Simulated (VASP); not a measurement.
# CdI2 (P-3m1) in VASP: single point with HSE06

Aim: the single point of CdI2 with HSE06.

Everything below comes from runs of VASP 6.6.1. Logs are shortened: lines on timing, memory, paths and dates and some standing lists are left out, and cuts for length are marked.

### 1 The cell of the first run

The structure is trigonal, space group P-3m1 (No. 164). Conventional cell: a = 4.244 Å, b = 4.244 Å, c = 6.859 Å, α = 90.00°, β = 90.00°, γ = 120.00°. Within 3.9 Å of I (site symmetry 3m) lie 3 Cd at 2.99 Å. Within 3.9 Å of Cd (site symmetry -3m) lie 6 I at 2.99 Å.

### 2 Single point, HSE06

The input, POSCAR:

```
CdI2
1.0
    4.2440000000      0.0000000000      0.0000000000
   -2.1220000000      3.6754118137      0.0000000000
    0.0000000000      0.0000000000      6.8590000000
I Cd
2 1
Direct
    0.6666666667      0.3333333333      0.7508000000
    0.3333333333      0.6666666667      0.2492000000
    0.0000000000      0.0000000000      0.0000000000
```

The input, INCAR.step1:

```
SYSTEM = CdI2
  PREC = Accurate
  ENCUT = 400
  EDIFF = 1E-5
  ISMEAR = 0
  SIGMA = 0.01
  LREAL = .FALSE.
  LASPH = .TRUE.
  NELM = 120
  ALGO = Normal
  ISIF = 2
  LWAVE = .TRUE.
  GGA = PE
  NBANDS = 20
  GGA_COMPAT = .FALSE.
  LUSENCCL = .FALSE.
```

The input, INCAR.step2:

```
SYSTEM = CdI2
  PREC = Accurate
  ENCUT = 400
  EDIFF = 1E-6
  ISMEAR = 0
  SIGMA = 0.01
  LREAL = .FALSE.
  LASPH = .TRUE.
  NELM = 120
  ALGO = Normal
  ISIF = 2
  LWAVE = .FALSE.
  LCHARG = .TRUE.
  GGA = PE
  LHFCALC = .TRUE.
  HFSCREEN = 0.2079
  PRECFOCK = Normal
  LELF = .TRUE.
  LVHAR = .TRUE.
  ISTART = 1
  NBANDS = 20
  GGA_COMPAT = .FALSE.
  LUSENCCL = .FALSE.
```

The input, KPOINTS:

```
regular mesh
0
G
  5 5 3
  0 0 0
```

Potentials or basis: VASP PAW PBE potentials, release 64 (I, Cd).

The run is started by

```sh
$ cat potpaw_PBE.64/I/POTCAR potpaw_PBE.64/Cd/POTCAR > POTCAR
$ cp INCAR.step1 INCAR
$ mpirun -np 1 vasp_std > vasp.out
$ cp INCAR.step2 INCAR
$ mpirun -np 1 vasp_std > vasp.out
```

OUTCAR:

```text
SYSTEM = CdI2
   PREC = Accurate
   ENCUT = 400
   EDIFF = 1E-6
   ISMEAR = 0
   LREAL = .FALSE.
   LASPH = .TRUE.
   NELM = 120
   ISIF = 2
   GGA = PE
   LHFCALC = .TRUE.
   HFSCREEN = 0.2079
   PRECFOCK = Normal
   ISTART = 1

 ion  position               nearest neighbor table
   1  0.667  0.333  0.751-   3 2.99   3 2.99   3 2.99
   2  0.333  0.667  0.249-   3 2.99   3 2.99   3 2.99
   3  0.000  0.000  0.000-   1 2.99   2 2.99   1 2.99   2 2.99   1 2.99   2 2.99

  LATTYP: Found a hexagonal cell.
 ALAT       =     4.2440000000
 C/A-ratio  =     1.6161639962

  Lattice vectors:

 A1 = (   4.2440000000,   0.0000000000,   0.0000000000)
 A2 = (  -2.1220000000,   3.6754118137,   0.0000000000)
 A3 = (   0.0000000000,   0.0000000000,   6.8590000000)

Analysis of symmetry for initial positions (statically):
=====================================================================
 Subroutine PRICEL returns:
 Original cell was already a primitive cell.

 Routine SETGRP: Setting up the symmetry group for a
 hexagonal supercell.

 Subroutine GETGRP returns: Found 12 space group operations
 (whereof 12 operations were pure point group operations)
 out of a pool of 24 trial point group operations.

The static configuration has the point symmetry D_3d.

Analysis of symmetry for dynamics (positions and initial velocities):
=====================================================================
 Subroutine PRICEL returns:
 Original cell was already a primitive cell.

 Routine SETGRP: Setting up the symmetry group for a
 hexagonal supercell.

 Subroutine GETGRP returns: Found 12 space group operations
 (whereof 12 operations were pure point group operations)
 out of a pool of 24 trial point group operations.

The dynamic configuration has the point symmetry D_3d.

 Subroutine INISYM returns: Found 12 space group operations
 (whereof 12 operations are pure point group operations),
 and found     1 'primitive' translations

----------------------------------------------------------------------------------------

                                     Primitive cell

  volume of cell :     106.9898

  direct lattice vectors                    reciprocal lattice vectors
     4.244000000  0.000000000  0.000000000     0.235626767  0.136039177 -0.000000000
    -2.122000000  3.675411814  0.000000000     0.000000000  0.272078355  0.000000000
     0.000000000  0.000000000  6.859000000     0.000000000 -0.000000000  0.145793847

  length of vectors
     4.244000000  4.244000000  6.859000000     0.272078355  0.272078355  0.145793847

  position of ions in fractional coordinates (direct lattice)
     0.666666667  0.333333333  0.750800000
     0.333333333  0.666666667  0.249200000
     0.000000000  0.000000000  0.000000000

  ion indices of the primitive-cell ions
   primitive index   ion index
                 1           1
                 2           2
                 3           3

----------------------------------------------------------------------------------------

 KPOINTS: regular mesh

Automatic generation of k-mesh.
 Grid dimensions read from file:
 generate k-points for:    5    5    3

 Generating k-lattice:

  Cartesian coordinates                     Fractional coordinates (reciprocal lattice)
     0.047125353  0.027207835 -0.000000000     0.200000000  0.000000000  0.000000000
     0.000000000  0.054415671  0.000000000     0.000000000  0.200000000  0.000000000
     0.000000000 -0.000000000  0.048597949     0.000000000  0.000000000  0.333333333

  Length of vectors
     0.054415671  0.054415671  0.048597949

  Shift w.r.t. Gamma in fractional coordinates (k-lattice)
     0.000000000  0.000000000  0.000000000

 Subroutine IBZKPT returns following result:
 ===========================================

 Found     12 irreducible k-points:

 Following reciprocal coordinates:
            Coordinates               Weight
  0.000000  0.000000  0.000000      1.000000
  0.200000  0.000000  0.000000      6.000000
  0.400000  0.000000  0.000000      6.000000
  0.200000  0.200000  0.000000      6.000000
  0.400000  0.200000  0.000000      6.000000
  0.000000  0.000000  0.333333      2.000000
  0.200000  0.000000  0.333333      6.000000
  0.000000  0.200000  0.333333      6.000000
  0.400000  0.000000  0.333333      6.000000
  0.000000  0.400000  0.333333      6.000000
  0.200000  0.200000  0.333333     12.000000
  0.400000  0.200000  0.333333     12.000000
   k-points           NKPTS =     12   k-points in BZ     NKDIM =     75   number of bands    NBANDS=     20
   number of dos      NEDOS =    301   number of ions     NIONS =      3
   total plane-waves  NPLWV =  37632
   dimension x,y,z NGX =    28 NGY =   28 NGZ =   48
   dimension x,y,z NGXF=    56 NGYF=   56 NGZF=   96
   ions per type =               2   1
   NGX,Y,Z   is equivalent  to a cutoff of  10.97, 10.97, 11.63 a.u.
   NGXF,Y,Z  is equivalent  to a cutoff of  21.94, 21.94, 23.27 a.u.
 SYSTEM =  CdI2
   PREC   = accura    normal or accurate (medium, high low for compatibility)
   ISTART =      1    job   : 0-new  1-cont  2-samecut
   ICHARG =      0    charge: 1-file 2-atom 10-const
   ISPIN  =      1    spin polarized calculation?
   LNONCOLLINEAR =      F non collinear calculations
   LSORBIT =      F    spin-orbit coupling
   LASPH  =      T    aspherical Exc in radial PAW
   ENCUT  =  400.0 eV  29.40 Ry    5.42 a.u.   6.92  6.92 11.19*2*pi/ulx,y,z
   NELM   =    120;   NELMIN=  2; NELMDL=  0     # of ELM steps
   EDIFF  = 0.1E-05   stopping-criterion for ELM
   LREAL  =      F    real-space projection
   EDIFFG = 0.1E-04   stopping-criterion for IOM
   NSW    =      0    number of steps for IOM
   IBRION =     -1    ionic relax: 0-MD 1-quasi-New 2-CG
   NFREE  =      0    steps in history (QN), initial steepest desc. (CG)
   ISIF   =      2    stress and relaxation
   ISYM   =      3    0-nonsym 1-usesym 2-fastsym
   POTIM  = 0.5000    time-step for ionic-motion
   TEBEG  =    0.0;   TEEND  =   0.0 temperature during run
   PSTRESS=    0.0 pullay stress
   NELECT =      26.0000    total number of electrons
   NUPDOWN=      -1.0000    fix difference up-down
   EMIN   =  10.00;   EMAX   =-10.00  energy-range for DOS
   EFERMI =   0.00;   METHOD = LEGACY
   ISMEAR =     0;   SIGMA  =   0.01  broadening in eV -4-tet -1-fermi 0-gaus
   EFERMI_NEDOS =   21; number of points for ismear=-14 and -15
   IALGO  =     38    algorithm
   IMIX   =      1    mixing-type and parameters
     AMIX     =   0.40;   BMIX     =  1.00
     AMIX_MAG =   1.60;   BMIX_MAG =  1.00
  volume/ion in A,a.u.               =      35.66       240.67
  Fermi-wavevector in a.u.,A,eV,Ry     =   1.021610  1.930563 14.200229  1.043687
  Thomas-Fermi vector in A             =   2.155244
   LORBIT       =      0    0 simple, 1 ext, 2 COOP (PROOUT), +10 PAW based schemes
   GGA     = PE    functional components
   LHFCALC =     T    Hartree Fock is set to
   PRECFOCK=normal    Normal, Fast or Accurate (Low or Medium for compatibility)
   ENCUT4O =  -1.0   cutoff for four orbital integrals eV
   NKREDX  =     1    reduce k-point grid by
   NKREDY  =     1    reduce k-point grid by
   NKREDZ  =     1    reduce k-point grid by
   AEXX    =    0.2500 exact exchange contribution
   HFSCREEN=    0.2079 screening length (either q_TF or 0.3 A-1)
   HFSCREENC=   0.2079 screening length for correlation (either q_TF or 0.3 A-1)
   ENCUTFOCK=  -1.0 apply spherical cutoff to Coloumb kernel
   IVDW    =     0    specifies the selected vdW correction
   LEPSILON=     F    determine dielectric tensor
   LRPA    =     F    only Hartree local field effects (RPA)
 non-spin polarized calculation
 Gauss-broadening in eV      SIGMA  =   0.01
  energy-cutoff  :      400.00
  volume of cell :      106.99
 maximum number of plane-waves:      1955
 NGX is ok and might be reduce to    28
  NGX = 24; NGY = 24; NGZ = 36

 number of electron      26.0000017 magnetization

 Free energy of the ion-electron system (eV)
  ---------------------------------------------------
  ext. energy  EPLUGINS =         0.00000000
  ---------------------------------------------------
  free energy    TOTEN  =        -7.06501818 eV

  energy without entropy =       -7.06501818  energy(sigma->0) =       -7.06501818

 E-fermi :   1.4190     XC(G=0):  -7.1557

 val. band max:        1.3335441310   @ k =   0.2000   0.0000   0.0000
 cond. band min:       4.7354047796   @ k =   0.0000   0.4000   0.3333
 fundamental gap:      3.4018606486
 Fermi energy:         1.4189867954

 k-point     1 :       0.0000    0.0000    0.0000
  band No.  band energies     occupation
      1     -11.8062      2.00000
      2     -11.0041      2.00000
      3      -7.5008      2.00000
      4      -7.5008      2.00000
      5      -7.3538      2.00000
      6      -7.2805      2.00000
[... 12 lines left out ...]
     19      11.5965      0.00000
     20      11.6819      0.00000

 k-point     2 :       0.2000    0.0000    0.0000
  band No.  band energies     occupation
      1     -11.5961      2.00000
      2     -10.9881      2.00000
      3      -7.4790      2.00000
      4      -7.3930      2.00000
      5      -7.3162      2.00000
      6      -7.2838      2.00000
[... 12 lines left out ...]
     19      10.4091      0.00000
     20      11.6094      0.00000

 k-point     3 :       0.4000    0.0000    0.0000
  band No.  band energies     occupation
      1     -11.1811      2.00000
      2     -10.9903      2.00000
      3      -7.4650      2.00000
      4      -7.3582      2.00000
      5      -7.2697      2.00000
      6      -7.2292      2.00000
[... 12 lines left out ...]
     19      11.3792      0.00000
     20      11.9647      0.00000

 k-point     4 :       0.2000    0.2000    0.0000
  band No.  band energies     occupation
      1     -11.2820      2.00000
      2     -10.9748      2.00000
      3      -7.4418      2.00000
      4      -7.3265      2.00000
      5      -7.2899      2.00000
      6      -7.2409      2.00000
[... 153 lines left out ...]
 k-point    11 :       0.2000    0.2000    0.3333
  band No.  band energies     occupation
      1     -11.2108      2.00000
      2     -11.0484      2.00000
      3      -7.4361      2.00000
      4      -7.3303      2.00000
      5      -7.2888      2.00000
      6      -7.2407      2.00000
[... 12 lines left out ...]
     19      10.3596      0.00000
     20      11.0417      0.00000

 k-point    12 :       0.4000    0.2000    0.3333
  band No.  band energies     occupation
      1     -11.0489      2.00000
      2     -10.9787      2.00000
      3      -7.3789      2.00000
      4      -7.3298      2.00000
      5      -7.2574      2.00000
      6      -7.2395      2.00000
[... 12 lines left out ...]
     19      11.1135      0.00000
     20      12.1068      0.00000

------------------------ aborting loop because EDIFF is reached ----------------------------------------

  FORCE on cell =-STRESS in cart. coord.  units (eV):
  Direction    XX          YY          ZZ          XY          YZ          ZX
  --------------------------------------------------------------------------------------
  -------------------------------------------------------------------------------------
  Total        0.6227788      0.6227788      0.6056270     -0.0000000      0.0000000      0.0000000
  in kB        9.3261467      9.3261467      9.0692966     -0.0000000      0.0000000      0.0000000
  external PRESSURE =       9.2405300 kB  Pullay stress =       0.0000000 kB

 VOLUME and BASIS-vectors are now :
 -----------------------------------------------------------------------------
  energy-cutoff  :      400.00
  volume of cell :      106.99
      direct lattice vectors                 reciprocal lattice vectors
     4.244000000  0.000000000  0.000000000     0.235626767  0.136039177 -0.000000000
    -2.122000000  3.675411814  0.000000000     0.000000000  0.272078355  0.000000000
     0.000000000  0.000000000  6.859000000     0.000000000 -0.000000000  0.145793847

 POSITION                                       TOTAL-FORCE (eV/Angst)
 -----------------------------------------------------------------------------------
      2.12200      1.22514      5.14974         0.000000      0.000000      0.011298
     -0.00000      2.45027      1.70926         0.000000     -0.000000     -0.011298
      0.00000      0.00000      0.00000        -0.000000      0.000000      0.000000
 -----------------------------------------------------------------------------------
    total drift:                                0.000077     -0.000168     -0.000363

  FREE ENERGIE OF THE ION-ELECTRON SYSTEM (eV)
  ---------------------------------------------------
  free  energy   TOTEN  =        -7.0650181754 eV

  energy  without entropy=       -7.0650181754  energy(sigma->0) =       -7.06501818
```

It took 16 min on 1 × NVIDIA H100 80GB with 1 thread of AMD EPYC 7R13 (Zen 3), shared host; peak memory 1.2 GiB.

Results:

```yaml
Free_energy: -7.0650 eV
Pressure: 0.9 GPa
Largest_force: 0.011 eV/Å
Band_gap_on_the_k_mesh: 3.40 eV (least direct gap 3.62 eV)
```

Forces on the atoms (eV/Å):
```
I    0.000  0.000  0.011
I    0.000  0.000 -0.011
Cd   0.000  0.000  0.000
```

Levels at points of the mesh, in eV from the valence-band top:
```
           k point  band 11  band 12  band 13  band 14  band 15  band 16
(0.00, 0.00, 0.00)    -0.14    -0.14    -0.10     3.52     5.42     7.44
```

Caveat: the PAW data sets were made with another functional, which shifts forces and pressure a little; spin-orbit coupling is left out, which moves the levels of the heavy elements; an odd mesh through Γ misses points on the zone boundary, where band edges can lie; this functional lacks dispersion, which binds the layers, so the pressure and a relaxed spacing across them are unreliable.
